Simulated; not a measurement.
The system is TaNi3.

```
Ta Ni
1.0
     0.00000    2.55115    3.70454
     2.54639    0.00000    3.70454
     2.54639    2.55115    0.00000
Ta Ni
1 3
Direct
  0.00000 0.00000 0.00000
  0.75000 0.75000 0.75000
  0.25000 0.25000 0.25000
  0.50000 0.50000 0.50000
```

The cell comes from a database or a generator and needn't be the stable form of this composition.

```yaml
Program: an electronic-structure code
Task: single point
Functional: PBE
Potentials_or_basis: built-in PAW
Cutoff: "420 eV (not typed: the program's choice for these potentials)"
k_mesh: 8 × 8 × 8
Occupations: fermi-dirac, width 0.05 eV
Spin: collinear spin, ferromagnetic start
Starting_moments: "[0.0, 1.0, 1.0, 1.0] μB"
```

On this cell: pressure 6.9 GPa; largest force under 0.003 eV/Å; net moment 0.00 μB per cell; band gap on the k mesh none (metal or under the smearing width).

The same run follows on a disturbed copy (atoms moved at random, drawn with an rms of 0.05 Å):

```
Ta Ni
1.0
     0.00000    2.55115    3.70454
     2.54639    0.00000    3.70454
     2.54639    2.55115    0.00000
Ta Ni
1 3
Direct
  0.01490 0.99904 0.99054
  0.75025 0.73841 0.75665
  0.26629 0.24364 0.26004
  0.49026 0.50059 0.50008
```

Q: What changes?

A: The energy (extrapolated to zero smearing) moves by +17.3 meV/atom; pressure 7.6 GPa; largest force 0.745 eV/Å; net moment 0.00 μB per cell; band gap on the k mesh none (metal or under the smearing width).

Forces in eV/Å, atoms in the order of the input:
```
Ta   0.330 -0.008 -0.667
Ni   0.072  0.143  0.614
Ni  -0.301 -0.584 -0.237
Ni  -0.101  0.449  0.290
```

Stress tensor (GPa, compression positive):
```
 7.68 -0.30 -0.42
-0.30  7.37 -0.03
-0.42 -0.03  7.87
```

Caveats: the starting moments weren't kept.

Of two timed runs behind this (PBE single point; inputs of 4 atoms), the shorter needed 17 s of wall time and the longer 68 s, on 2 threads of Intel Xeon at 2.7 GHz. Launch command: `dft run input.yaml --threads 2 --pin off --max-ram 5120MiB --backend cpu --events-out ev --progress --plain --runs-dir out`. The hosts were shared with other jobs. The program was a development build.
